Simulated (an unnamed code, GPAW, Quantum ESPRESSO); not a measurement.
**MnAlGe: 3 runs at one level of theory**

```
Ge Mn Al
1.0
     3.91400    0.00000    0.00000
     0.00000    3.91400    0.00000
     0.00000    0.00000    5.93300
Ge Mn Al
2 2 2
Direct
  0.00000 0.50000 0.72000
  0.50000 0.00000 0.28000
  0.50000 0.50000 0.00000
  0.00000 0.00000 0.00000
  0.00000 0.50000 0.27300
  0.50000 0.00000 0.72700
```

Alike in all runs: task single point; functional PBEsol; k mesh 7 × 7 × 5; occupations fermi-dirac, width 0.05 eV; collinear spin, ferromagnetic start; no spin-orbit coupling. Pressure is positive in compression and, in plane waves, holds the error of the finite cutoff.

| program and potentials | plane-wave cutoff (eV) | notes | pressure (GPa) | net moment per atom (μB) | largest force (eV/Å) |
| --- | --- | --- | --- | --- | --- |
| GPAW, PAW data sets generated for this functional | 600 | 7.33 valence electrons an atom on average | -4.98 | 0.57 | 0.765 |
| Quantum ESPRESSO, GBRV 1.5 PBEsol | 612 | 10.67 valence electrons an atom on average | -5.62 | 0.58 | 0.779 |
| unnamed code, all-electron LAPW, scalar-relativistic | - | - | -5.53 | 0.57 | 0.762 |

Force on atom 5 (Al), eV/Å:

```tsv
program and potentials	x	y	z
GPAW, PAW data sets generated for this functional	0.000	0.000	0.765
Quantum ESPRESSO, GBRV 1.5 PBEsol	0.000	0.000	0.779
unnamed code, all-electron LAPW, scalar-relativistic	0.000	0.000	0.762
```

The pressure spans -5.62 (Quantum ESPRESSO, GBRV 1.5 PBEsol) to -4.98 GPa (GPAW, PAW data sets generated for this functional), with all-electron results at -5.53. The net moment per atom spans 0.57 (GPAW, PAW data sets generated for this functional) to 0.58 μB (Quantum ESPRESSO, GBRV 1.5 PBEsol), with all-electron results at 0.57. The state is the one that the start led to, which needn't be the lowest. The atoms of the given cell lie far from their minimum at this level.

The functional is the same throughout but for its coding, so the spread measures potentials, basis and numerics; runs on potential files found faulty are left out.

Wall time with 6 atoms in the input: PBEsol single point in the unnamed code, 96 s on 4 threads of AMD EPYC 7R43 (Zen 3). Each time covers all that its run computed. The hosts were shared with other jobs. The unnamed code was a development build. The version of Quantum ESPRESSO was 7.5.
